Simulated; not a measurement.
Relaxation of ScRu

Level of theory: DFT PBEsol, scalar-relativistic, plane waves, PAW. Run with 420 eV cutoff, 14×14×14 k-mesh, Gaussian smearing of 0.10 eV, no spin polarisation.

What was changed: biaxial strain in the a-b plane, c and atoms relaxed: +6.0 %.

Input:

```yaml
crystal:
  lattice:
    - [3.3565270675, 0.0, 0.0]
    - [0.0, 3.3565270675, 0.0]
    - [0.0, 0.0, 3.0525397105]
  atoms:
    - { symbol: Sc, position: [0.5, 0.5, 0.5] }
    - { symbol: Ru, position: [0.0, 0.0, 0.0] }
basis:
  ecutwfc: 420
kpoints:
  mp_grid: { grid: [14, 14, 14] }
hamiltonian:
  xc: pbesol
scf:
  occupations: { method: gaussian, width: 0.1 }
output:
  forces: true
  stress: true
  eigenvalues: true
relax:
  adjacent_minimum: "off"
  f_tol: 0.008
  max_steps: 40
  cell: { stress_tol: 0.05, fix: [a, b, gamma] }
```

F is the free energy. Steps run on the plane waves of an earlier cell, but the last one, and at times one on the way, on a freshly chosen basis, so a repeated geometry can differ a little in energy. The held parts of the cell keep their stress, so P needn't end at zero.

Steps:

| step | F − F(1) (eV) | largest force component (eV/Å) | V (Å³/atom) | P (GPa) |
| --- | --- | --- | --- | --- |
| 1 | 0.0000 | 0.000 | 17.195 | -9.94 |
| 2 | 0.0003 | 0.000 | 17.033 | -8.72 |
| 3 | -0.0005 | 0.000 | 17.126 | -9.43 |
| 4 | -0.0004 | 0.000 | 17.126 | -9.43 |

Relaxed structure:

```cif
data_structure
_symmetry_space_group_name_H-M 'P 1'
_symmetry_Int_Tables_number 1
_cell_length_a 3.3565
_cell_length_b 3.3565
_cell_length_c 3.0403
_cell_angle_alpha 90.000
_cell_angle_beta 90.000
_cell_angle_gamma 90.000
_cell_volume 34.25
loop_
_atom_site_label
_atom_site_type_symbol
_atom_site_fract_x
_atom_site_fract_y
_atom_site_fract_z
_atom_site_occupancy
Sc1 Sc 0.50000 0.50000 0.50000 1
Ru1 Ru 0.00000 0.00000 0.00000 1
```

The structure is tetragonal, space group P4/mmm (No. 123). The conventional cell has a = 3.357 Å, b = 3.357 Å, c = 3.040 Å, α = 90.00°, β = 90.00°, γ = 90.00°. Sc (site symmetry 4/mmm) is surrounded by 8 Ru at 2.82 Å and 2 Sc at 3.04 Å. Around Ru (site symmetry 4/mmm) lie 8 Sc at 2.82 Å and 2 Ru at 3.04 Å.

The run converged. The run took roughly 30 core-seconds.